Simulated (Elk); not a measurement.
## Zr: Fourier components of the all-electron density

```
Zr
1.0
     0.00000    2.26462    2.26462
     2.26462    0.00000    2.26462
     2.26462    2.26462    0.00000
Zr
1
Cartesian
  0.0000 0.0000 0.0000
```

The cell is the one relaxed in the Materials Project (mp-8635), not relaxed further here; entries there can be hypothetical.

These are results of DFT, PBE, all-electron APW+lo, Dirac cores, scalar-relativistic bands in Elk 11.2.3 with local patches, not measurements.

Settings: a Γ-centred 11×11×11 k mesh, Fermi–Dirac smearing of 0.0272 eV, R·Kmax = 8 on the mean sphere radius, lmax = 10, no spin polarisation; no run of a second program bears this one out, and levels, gaps and moments can depend on Elk's basis and start.

|F| is in electrons for the cell listed above (1 atom), for atoms at rest (no thermal factor, no anomalous dispersion); h k l refer to that cell's reciprocal vectors, one member of each set of equal d and |F|.

Task: List the first reflections with d and |F|.

Result: 
```csv
h k l,count,d (Å),sin θ/λ (1/Å),F modulus (e)
1 0 0,8,2.6150,0.191,31.65
0 1 1,6,2.2646,0.221,30.31
1 -1 0,12,1.6013,0.312,26.69
1 -1 1,24,1.3656,0.366,24.72
0 0 2,8,1.3075,0.382,24.21
2 2 0,6,1.1323,0.442,22.37
2 -1 0,24,1.0391,0.481,21.37
1 2 -1,24,1.0128,0.494,21.04
3 1 0,24,0.9245,0.541,19.94
1 -2 -2,24,0.8717,0.574,19.21
3 3 3,8,0.8717,0.574,19.23
2 0 -2,12,0.8007,0.624,18.19
1 -2 2,48,0.7656,0.653,17.63
1 1 4,24,0.7549,0.662,17.46
0 3 3,6,0.7549,0.662,17.43
3 2 -1,24,0.7161,0.698,16.77
4 3 4,24,0.6907,0.724,16.32
2 -2 -2,24,0.6828,0.732,16.16
0 0 4,8,0.6537,0.765,15.60
0 3 4,24,0.6342,0.788,15.18
5 3 3,24,0.6342,0.788,15.19
2 -3 -1,24,0.6281,0.796,15.05
1 2 5,48,0.6052,0.826,14.55
2 -3 -2,48,0.5897,0.848,14.19
0 1 -4,24,0.5897,0.848,14.19
```

Task: What is F(000)?

Result: The number of electrons in the cell, 40.

Run time: the Elk run behind this took 22 s of wall time on one thread (processor not recorded).
